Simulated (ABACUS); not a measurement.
Crystal: AlP.

```
P Al
1.0
     0.00000    2.72550    2.72550
     2.72550    0.00000    2.72550
     2.72550    2.72550    0.00000
P Al
1 1
Direct
  0.75000 0.75000 0.75000
  0.00000 0.00000 0.00000
```

| Quantity | Value |
| --- | --- |
| Program | ABACUS 3.10.1 |
| Task | single point |
| Functional | PBE |
| Potentials or basis | PseudoDojo NC SR 0.4.1 PBE standard |
| Cutoff | 1361 eV |
| Density cutoff | 5442 eV |
| Basis | DZP LCAO (the cutoffs set its grid) |
| k mesh | 8 × 8 × 8 |
| Occupations | fermi-dirac, width 0.05 eV |
| Spin | no spin polarisation |

On this cell: pressure 3.8 GPa; largest force zero by symmetry; band gap on the k mesh 1.58 eV, indirect (least direct gap 3.64 eV).

The same run follows on a disturbed copy (atoms moved at random, drawn with an rms of 0.05 Å):

```xyz
2
Lattice="0.0000 2.7255 2.7255 2.7255 0.0000 2.7255 2.7255 2.7255 0.0000" Properties=species:S:1:pos:R:3 pbc="T T T"
P     4.0325    4.0841    4.1323
Al   -0.0280    0.0065   -0.0133
```

Question: What does the disturbed cell give?

Answer: The energy moves by +12.1 meV/atom; pressure 3.9 GPa; largest force 0.757 eV/Å; band gap on the k mesh 1.40 eV, indirect (least direct gap 3.48 eV).

Forces in eV/Å, atoms in the order of the input:
```
P    0.335  0.176 -0.656
Al  -0.335 -0.176  0.656
```

Stress tensor (GPa, compression positive):
```
 3.98  2.32 -0.57
 2.32  4.02 -1.17
-0.57 -1.17  3.83
```

Caveats: the atomic orbitals were generated for these runs and aren't a published set; the basis of atomic orbitals isn't converged, which shifts pressures, moduli and gaps.

A k mesh can miss the band edges.

Timing: of two timed runs behind this (PBE single point; inputs of 2 atoms), the shorter took 4.7 s of wall time and the longer 7 s, on 4 MPI ranks of AMD EPYC 7B13 (Zen 3). Launch command: `OMP_NUM_THREADS=1 mpirun -np 4 abacus > log`. The hosts were shared, so the times are rough.
